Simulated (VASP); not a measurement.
Runs of VASP 6.6.1 on Mg3Fe. It takes space group Pmm2 (No. 25, orthorhombic). The conventional cell has a = 2.933 Å, b = 4.670 Å, c = 5.149 Å, α = 90.00°, β = 90.00°, γ = 90.00°. Fe (site symmetry mm2) has 10 Mg at 2.80 to 2.98 Å and 2 Fe at 2.93 Å as nearest neighbours. Mg (site symmetry mm2) is surrounded by 10 Mg at 2.80 to 3.13 Å and 2 Fe at 2.80 Å. Mg (site symmetry mm2) has 8 Mg at 2.80 to 3.13 Å and 4 Fe at 2.88 Å as nearest neighbours. Around Mg (site symmetry mm2) lie 8 Mg at 2.93 Å and 4 Fe at 2.94 to 2.98 Å. The cell comes from a database or a generator and needn't be the stable form of this composition.

| spin | gap on the mesh (eV) | pressure (GPa) | moment (μB) | largest force (eV/Å) |
| --- | --- | --- | --- | --- |
| off | none | (a) | - | 0.10 |
| collinear, ferrimagnetic start | none | 3.8 | 0.00 | 0.27 |
| collinear, antiferromagnetic start | none | 3.7 | 0.00 | 0.27 |
| collinear, random start | none | 3.6 | 5.21 | 0.29 |
| collinear, ferromagnetic start | none | 3.6 | 5.21 | 0.29 |

Alike in all rows: task single point; level r2SCAN; potentials or basis VASP PAW PBE potentials, release 64 (Fe, Mg); cell as given; k mesh 7 × 5 × 2; cutoff (eV) 520; smearing fermi-dirac 0.05 eV.

**Question.** Estimate the missing entries.

**Answer.** (a) -1.8.

Caveats: the PAW data sets were made with another functional, which shifts forces and pressure a little.

A gap of «none» marks a metal or a gap under the smearing width.

Run times: 5 timed runs behind this (r2SCAN single point; inputs of 8 atoms) needed 4.1 to 9.6 min of wall time each (median 8.2 min), on one MPI rank of AMD EPYC 9R45 (Zen 5). Launch command: `mpirun -np 1 vasp_std > vasp.out`. The hosts were shared with other jobs.
